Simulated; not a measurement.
An input (plane waves, PAW) for NiSb that has something wrong with it:

```yaml
crystal:
  lattice:
    - [2.1013893, 0.0, 0.0]
    - [-1.05069465, 1.81985652, 0.0]
    - [0.0, 0.0, 2.73479104]
  atoms:
    - { symbol: Ni, position: [0.0, 0.0, 0.0], spin: 0.8 }
    - { symbol: Ni, position: [0.0, 0.0, 0.5], spin: 0.8 }
    - { symbol: Sb, position: [0.3333333333333, 0.6666666666667, 0.25] }
    - { symbol: Sb, position: [0.6666666666667, 0.3333333333333, 0.75] }
basis:
  ecutwfc: 420
  ecutrho_ratio: 4
kpoints:
  mp_grid: { grid: [10, 10, 8] }
hamiltonian:
  xc: pbe
scf:
  occupations: { method: gaussian, width: 0.05 }
  max_iter: 80
output:
  forces: true
  stress: true
magnetization:
  spin_polarized: true
```

Launched as:
```sh
dft run input.yaml --threads 4 --pin off --max-ram 7168MiB --backend cpu --events-out ev --progress --plain --runs-dir out
```

What the program printed:

```
SCF iter   1: F=—  HF=-23897.159461 eV  |F-HF|=—  |Δ(HF+E_count)|=         —  Δρ=6.64e-1 (↑4.21e-1 ↓6.64e-1)  dr2=3.13e1  dr2_m=2.63e0  M=0.079 μB ∫|m|=0.081 μB  β_m=0.30  ethr=3.10e-3  ⟨swp⟩=20.3  Hψ=59198  notcnv=0  defer=34
Mixer restart at iter 1: flushing history
SCF iter   2: F=—  HF=-23968.162100 eV  |F-HF|=—  |Δ(HF+E_count)|=    7.10e1  Δρ=4.21e-1 (↑2.65e-1 ↓4.21e-1)  dr2=1.12e1  dr2_m=1.31e0  M=0.054 μB ∫|m|=0.055 μB  β_m=0.47  ethr=3.10e-3  ⟨swp⟩=7.8  Hψ=26619  notcnv=0  defer=304
SCF iter   3: F=—  HF=-24081.353642 eV  |F-HF|=—  |Δ(HF+E_count)|=    1.13e2  Δρ=1.46e-1 (↑9.43e-2 ↓1.46e-1)  dr2=1.52e0  dr2_m=1.38e-1  M=0.027 μB ∫|m|=0.027 μB  β_m=0.67  ethr=3.10e-3  ⟨swp⟩=9.3  Hψ=27871  notcnv=0  defer=335
SCF iter   4: F=—  HF=-24122.948162 eV  |F-HF|=—  |Δ(HF+E_count)|=    4.16e1  Δρ=2.31e-2 (↑2.31e-2 ↓2.30e-2)  dr2=1.15e-1  dr2_m=8.46e-5  M=0.001 μB ∫|m|=0.002 μB  β_m=0.66  ethr=2.31e-3  ⟨swp⟩=7.0  Hψ=19041  notcnv=0  defer=377
SCF iter   5: F=—  HF=-24125.848756 eV  |F-HF|=—  |Δ(HF+E_count)|=    2.90e0  Δρ=1.31e-2 (↑1.31e-2 ↓1.31e-2)  dr2=2.54e-2  dr2_m=1.61e-5  M=0.002 μB ∫|m|=0.002 μB  β_m=0.83  ethr=1.74e-4  ⟨swp⟩=6.4  Hψ=21024  notcnv=0  defer=354
SCF iter   6: F=—  HF=-24127.765147 eV  |F-HF|=—  |Δ(HF+E_count)|=    1.92e0  Δρ=3.70e-3 (↑3.57e-3 ↓3.70e-3)  dr2=1.74e-3  dr2_m=1.50e-6  M= 0.000 μB ∫|m|=0.000 μB  β_m=0.86  ethr=3.86e-5  ⟨swp⟩=5.7  Hψ=20639  notcnv=0  defer=351
SCF iter   7: F=—  HF=-24127.958305 eV  |F-HF|=—  |Δ(HF+E_count)|=   1.93e-1  Δρ=1.07e-3 (↑9.84e-4 ↓1.07e-3)  dr2=1.29e-4  dr2_m=4.63e-7  M= 0.000 μB ∫|m|=0.000 μB  β_m=0.93  ethr=2.64e-6  ⟨swp⟩=6.1  Hψ=21644  notcnv=0  defer=344
SCF iter   8: F=—  HF=-24127.970203 eV  |F-HF|=—  |Δ(HF+E_count)|=   1.19e-2  Δρ=2.86e-4 (↑2.83e-4 ↓2.86e-4)  dr2=1.42e-5  dr2_m=7.85e-9  M= 0.000 μB ∫|m|=0.000 μB  β_m=0.89  ethr=1.96e-7  ⟨swp⟩=6.1  Hψ=19536  notcnv=0  defer=344
SCF iter   9: F=—  HF=-24127.970810 eV  |F-HF|=—  |Δ(HF+E_count)|=   6.08e-4  Δρ=6.26e-5 (↑6.00e-5 ↓6.26e-5)  dr2=5.32e-7  dr2_m=1.99e-9  M= 0.000 μB ∫|m|=0.000 μB  β_m=0.95  ethr=2.15e-8  ⟨swp⟩=6.3  Hψ=21151  notcnv=0  defer=344
SCF iter  10: F=—  HF=-24127.970822 eV  |F-HF|=—  |Δ(HF+E_count)|=   1.18e-5  Δρ=1.48e-5 (↑1.43e-5 ↓1.48e-5)  dr2=3.93e-8  dr2_m=2.29e-11  M= 0.000 μB ∫|m|=0.000 μB  β_m=0.87  ethr=8.06e-10  ⟨swp⟩=6.4  Hψ=20845  notcnv=0  defer=344
SCF iter  11: F=—  HF=-24127.970823 eV  |F-HF|=—  |Δ(HF+E_count)|=   7.90e-7  Δρ=3.17e-6 (↑3.10e-6 ↓3.17e-6)  dr2=1.34e-9  dr2_m=3.66e-12  M=0.000 μB ∫|m|=0.000 μB  β_m=0.90  ethr=5.96e-11  ⟨swp⟩=6.0  Hψ=19238  notcnv=0  defer=344
SCF iter  12: F=-24127.970823 eV  HF=-24127.970823 eV  |F-HF|=1.67e-10  |Δ(HF+E_count)|=   1.52e-7  Δρ=1.10e-6 (↑1.09e-6 ↓1.10e-6)  dr2=1.80e-10  dr2_m=1.75e-13  M=0.000 μB ∫|m|=0.000 μB  ethr=2.03e-12  ⟨swp⟩=11.0  Hψ=52819  notcnv=0
```

```
SCF 1 converged in 12 iterations: F = -24127.970823 eV  dr2 = 1.80e-10
SCF converged after 12 iterations
Magnetization: 0.0000 μB (33.0000 up, 33.0000 down)
Absolute magnetization: 0.0000 μB (∫|ρ↑−ρ↓|, with the PAW one-centre terms)
Per-site moments (μB) at R_I (Å): [(0.00000, 0.56405), (0.00000, 0.56405), (0.00000, 0.57446), (0.00000, 0.57446)]
Free energy (F): -24127.970823 eV
E sigma→0 (E₀):  -24127.970249 eV
Entropy (-TS):   -0.001149 eV (-0.287 meV/atom)
Fermi energy:    114.811369 eV
--- Forces (eV/Å), atoms counted from 1 ---
  atom   1  Ni     0.00000000     0.00000000     0.00000000
  atom   2  Ni     0.00000000     0.00000000     0.00000000
  atom   3  Sb     0.00000000     0.00000000     0.00000000
  atom   4  Sb     0.00000000     0.00000000     0.00000000
--- Stress (GPa, compression-positive) ---
    14572.376257       0.000000       0.000000
        0.000000   14572.376257       0.000000
        0.000000       0.000000   13607.685106
  P = ⅓ Tr σ = 14250.8125 GPa (142508.125 kbar)
```

Q: What is wrong with it?

A: A lattice far too small. Against the sound input: crystal.lattice: [[2.1013893, 0.0, 0.0], [-1.05069465, 1.81985652, 0.0], [0.0, 0.0, 2.73479104]] (the cap on iterations is only a precaution).

The run converged all the same; its pressure of 14251 GPa shows the fault against the sound run's. Its energy lies 130372 meV/atom from the sound one. It ran for 4.6 s on 4 threads of Arm Neoverse V2 (shared host), peak memory 0.38 GiB. The run before the change (PBE, 420 eV, 10×10×8 mesh) gave:

```tsv
run	P (GPa)	gap on the mesh (eV)	cell moment (μB)	largest force component (eV/Å)
sound	0.0	metal	0.00	0.000
spoiled	14250.8	metal	0.00	0.000
```

The two runs also differ in their start: the sound one had the moments 0.05, 0.05, 0.00, 0.00 μB typed, and went on from the state of an earlier run.

The chain of runs began from a cell as deposited in COD, expanded in volume.
